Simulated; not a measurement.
Crystal: BeSe.

```xyz
2
Lattice="0.0000 2.5350 2.5350 2.5350 0.0000 2.5350 2.5350 2.5350 0.0000" Properties=species:S:1:pos:R:3 pbc="T T T"
Se    3.8025    3.8025    3.8025
Be    0.0000    0.0000    0.0000
```

Below is the output of the program for this cell. Logs are shortened: lines on timing, memory, paths and dates and some standing lists are left out, and cuts for length are marked.

```text
Warning: RAYON_NUM_THREADS=2 ignored (pool sized by the plan → 2); use --threads N
Engine: dft, aarch64-unknown-linux-gnu
Pseudopotentials: kind: paw
Pseudopotential: Se, paw, valence charge 16, recommended cutoff 420 eV (normal), Se.paw
Pseudopotential: Be, paw, valence charge 2, recommended cutoff 420 eV (normal), Be.paw
Functional definition: SPW92
  exchange = slater_x
  correlation = pw_c
Crystal: 2 atoms, lattice volume = 32.581 Å³
Basis set: ecut = 420 eV, 609 PW (Γ)
Bands: 13, of which v1, the nominal top of the filled ones, is band 9 counted from 1 (8 counted from 0)
Symmetry: 24 space group operations
Space group: F-43m (ITA 216), of the structure as read, at distance tolerance 3.2e-5 Å
k-points: 35 of 729 (time reversal used)
Non-local potential: Se, projectors of the file, l = 0: 2, l = 1: 2, l = 2: 3, l = 3: 1
Non-local potential: Be, projectors of the file, l = 0: 2, l = 1: 2, l = 2: 1
PAW form: soft (Blöchl's): semilocal exchange-correlation on the pseudo side does not see the compensation charge
PAW frozen core: Se, regenerated for the run's functional, and the local potential with it (the file was generated under x = pbe(κ = 0.804, μ = 0.2195149727645171), c = pbe(β = 0.06672455060314922))
PAW frozen core: Be, regenerated for the run's functional, and the local potential with it (the file was generated under x = pbe(κ = 0.804, μ = 0.2195149727645171), c = pbe(β = 0.06672455060314922))
PAW one-centre angular grid: Se, 590 points (default); XC on 64 Gauss nodes
PAW one-centre angular grid: Be, 110 points (default); XC on 64 Gauss nodes
Initial density: superposition of atomic densities (neutral atoms: chi_scale 0, normalization atom), corrected by the library's trained network
Initial wavefunctions: pseudopotential atomic-orbital guess
Functional: x = slater, c = lda
SCF iter   1: F=—  HF=-5473.137100 eV  |F-HF|=—  |Δ(HF+E_count)|=         —  Δρ=4.65e-3  dr2=3.89e-3  ethr=1.77e-3  ⟨swp⟩=5.8  Hψ=2796  notcnv=0
preconditioner: auto → none  [insulator: Δε(μ)=2.494 eV  Ē_g=12.348 eV  σ=0.050 eV  W_gap=1.00  n_scr=8 (ndim 8)  ℏωp=18.4 eV  f_vac=0.008  D(μ)=0.00/eV (n_scr^D=0)  ε∞_Penn≈3.2]
[... 37 lines left out ...]
SCF converged after 4 iterations
Free energy (F): -5473.136361 eV
Harris-Foulkes:  -5473.136361 eV  (|F-HF|=0.00e0)
Internal energy: -5473.136361 eV  (E = F + TS)
E sigma→0 (E₀):  -5473.136361 eV
Fermi energy:    8.447895 eV
--- Per-component energies (eV) ---
  E_band       = -382.551660
  E_kinetic    = 141.064957
  E_local      = -2496.970101  (includes V_loc(G=0)·N_el)
  E_nonlocal   = -585.183575
  E_hartree    = 1232.868490
  E_xc         = -123.937594
  E_vxc        = -120.328176  (∫ρ·V_xc dr)
  E_paw        = -1881.501007  (= ΣΔE_a)
  E_vpaw       = 213.128825  (= ΣTr[D̂ρ^β])
  E_aug_tail   = -0.000583  (compensation charges beyond the density's cutoff)
  E_ewald      = -1761.724597
  E_core_change = 2.247649  (= ΣΔE_core)
  E_smearing   = -0.000000  (= −TS)
  E_closure    = 0.000000  (closes the sum)
  Σ components = -5473.136361   (vs F -5473.136361, Δ=0.00e0)
--- Forces (eV/Å), atoms counted from 1 ---
  atom   1  Se     0.00000000     0.00000000     0.00000000
  atom   2  Be    -0.00000000     0.00000000     0.00000000
  max |Σ_I F_I| component: 1.47e-16 eV/Å
--- Stress (GPa, compression-positive) ---
        0.001173      -0.000000      -0.000000
       -0.000000       0.001173      -0.000000
       -0.000000      -0.000000       0.001173
  P = ⅓ Tr σ = 0.0012 GPa (0.012 kbar)
--- Band table (eV; the first three rows and the last of 35) ---
  k-point 0: bands = ["-39.6938", "-39.6938", "-39.6938", "-39.6865", "-39.6865", "-6.8630", "7.2169", "7.2169", "7.2169", "11.6512", "12.1686", "12.1686", "12.1686"]
  k-point 1: bands = ["-39.6937", "-39.6937", "-39.6937", "-39.6865", "-39.6865", "-6.7354", "6.0780", "7.0344", "7.0344", "11.7782", "12.4669", "12.4669", "13.2108"]
  k-point 2: bands = ["-39.6935", "-39.6934", "-39.6934", "-39.6864", "-39.6864", "-6.3789", "4.1366", "6.6512", "6.6512", "11.7313", "13.0032", "13.0032", "15.2081"]
  k-point 34: bands = ["-39.6932", "-39.6928", "-39.6919", "-39.6867", "-39.6860", "-4.9606", "2.5488", "3.2557", "4.0327", "12.9681", "13.8987", "14.6279", "16.3406"]
--- Relaxed structure (3 steps of the walk, 3 accepted, 1 SCFs on fresh bases) ---
  F+E_penalty+E_count = -5473.13636080 eV   max|allowed force component| = 7.474e-17 eV/Å   (the final SCF, on the basis selected at the relaxed cell)
  cell:  # Å, volume = 32.8028 Å³
    - [2.2929174148030133e-34, 2.540741472622844, 2.540741472622844]
    - [2.540741472622844, -1.7515341363078591e-34, 2.540741472622844]
    - [2.540741472622844, 2.540741472622844, 2.6464088495851466e-33]
  atoms:
    - { symbol: Se, position: [0.75, 0.75, 0.75] }
    - { symbol: Be, position: [5.1440436548804365e-34, -6.1570245592261216e-34, -7.549873302701439e-34] }
```

Question: What input gives this log?

Answer: Relaxation of cell and atoms with LDA, no spin polarisation. The files as run (others can give the same):

input.yaml
```yaml
crystal:
  lattice:
    - [0.0, 2.535, 2.535]
    - [2.535, 0.0, 2.535]
    - [2.535, 2.535, 0.0]
  atoms:
    - { symbol: Se, position: [0.75, 0.75, 0.75] }
    - { symbol: Be, position: [0.0, 0.0, 0.0] }
hamiltonian:
  xc: lda
  pseudopotentials: { kind: paw }
kpoints:
  mp_grid: { grid: [9, 9, 9] }
scf:
  occupations: { method: fermi_dirac, width: 0.05 }
output:
  forces: true
  stress: true
  eigenvalues: true
  write_density: true
  write_potential: true
  elf: true
  volumetric_format: npy
relax:
  f_tol: 0.01
  max_steps: 40
  cell: { stress_tol: 0.05 }
```

Potentials or basis: built-in PAW.
The run is started by
```bash
$ dft run input.yaml --threads 2 --pin off --max-ram 5632MiB --backend cpu --events-out ev --progress --plain --runs-dir out
```

Caveat: odd divisions of the mesh miss points on the zone boundary, where band edges often lie, so the gap on the mesh can be too wide; the plane-wave basis is chosen anew once the cell has moved, so the energies of steps on either side of that aren't comparable; the PAW data sets come from PBE, with cores solved anew for the run's functional, which leaves a small shift of forces and pressure.

The LDA cell relaxation behind this (2 atoms in its input) took 3 s (wall time) on 2 threads of Arm Neoverse V2, with a peak memory of 0.29 GiB. The host was shared with other jobs. The program was a development build.
